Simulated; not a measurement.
All numbers below come from an electronic-structure code, DFT PBE, scalar-relativistic, plane waves, PAW. All cells share a 420 eV cutoff and Γ-centred k meshes spaced about 0.3 Å⁻¹ or finer (0.25 for metals, 2π included). No spin polarisation.

All energies are static (0 K, no zero-point motion).

Two forms of TeRh were relaxed alike.

A. Space group F-43m (No. 216), cubic, a = 5.919 Å. Te is surrounded by 4 Rh at 2.56 Å; around Rh lie 4 Te at 2.56 Å.

B. Space group P4/nmm (No. 129), tetragonal, a = 4.029 Å, c = 6.101 Å. Te is surrounded by 4 Rh at 2.61 Å; Rh is surrounded by 4 Te at 2.61 Å and 4 Rh at 2.85 Å.

Task: Which would you expect to be lower, and how large is the difference?

Result: B is lower, by 227 meV/atom. A has the zinc blende type, space group F-43m (No. 216), 25.9 Å³/atom and no gap on its mesh; B has the anti-litharge type, space group P4/nmm (No. 129), 24.8 Å³/atom and no gap. Both come from trial cells of a structure search. A cell as deposited in COD, relaxed alike to nickel arsenide type, P6_3/mmc, lies 10 meV/atom below the lower of the two.

No dispersion correction is applied, so the spacing and binding between layers, chains or molecules are poorly described (P4/nmm), and this can change margins and order among such cells. These runs have no spin–orbit coupling, which can matter for Te. Trial moments fell under 0.15 μB along the way in F-43m and P4/nmm; another start might hold them. With atoms moved at random, B ended within 5 meV/atom of its own energy, in a cell of lower symmetry. Other cells relaxed within their symmetry can be saddle points.

Wall times, where recorded: PBE single point (2 runs, 2 to 4 atoms), 11 to 14 s each on one thread; PBE cell relaxation (3 runs, 2 to 4 atoms), 55 to 86 s each on one thread; PBE phonon run, 4.1 min on 3 threads. They ran on Intel Xeon at 2.7 GHz. Each time covers all that its run computed. The hosts were shared, so the times are rough. The program was a development build.
